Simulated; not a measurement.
Convergence of TiSi with the plane-wave cutoff

Method: DFT PBE, scalar-relativistic, plane waves, PAW.

```
CELL_PARAMETERS angstrom
1.81618 -2.11762 0.00000
1.81618 2.11762 0.00000
0.00000 0.00000 3.80393
ATOMIC_POSITIONS crystal
Ti 0.50000 0.50000 0.00000
Si 0.00000 0.00000 0.50000
```

- Γ-centred k-mesh: 16×16×12
- occupation rule: Gaussian smearing, 0.1 eV
- spin treatment: unpolarised
- valence charge of the PAW sets: Ti 12, Si 4

The atoms are held and the plane-wave cutoff is swept. Energies are extrapolated to zero smearing and count from the reference run, 600 eV. The cell isn't necessarily relaxed at this level. Pressure is positive in compression and holds a correction for the finite cutoff (Pulay stress).

(1) One run gave ΔE = 71.6 meV/atom and P = -0.13 GPa. Which plane-wave cutoff did it use, of 200, 250, 300, 350, 420, 500?

Results:

(1) 300 eV. All runs:

```
cutoff (eV)  ΔE (meV/atom) P (GPa) plane waves at Γ
        200           2830     5.36               193
        250            509     0.10               261
        300           71.6    -0.13               331
        350           6.44     0.04               445
        420           0.80     0.03               573
        500           0.26     0.03               741
        600           0.00     0.02              1005
```

Run times: 7 timed runs behind this (PBE single point; inputs of 2 atoms) needed 1.3 to 3.6 s of wall time each (median 1.8 s), on 2 threads (processor not recorded). The program was a development build.
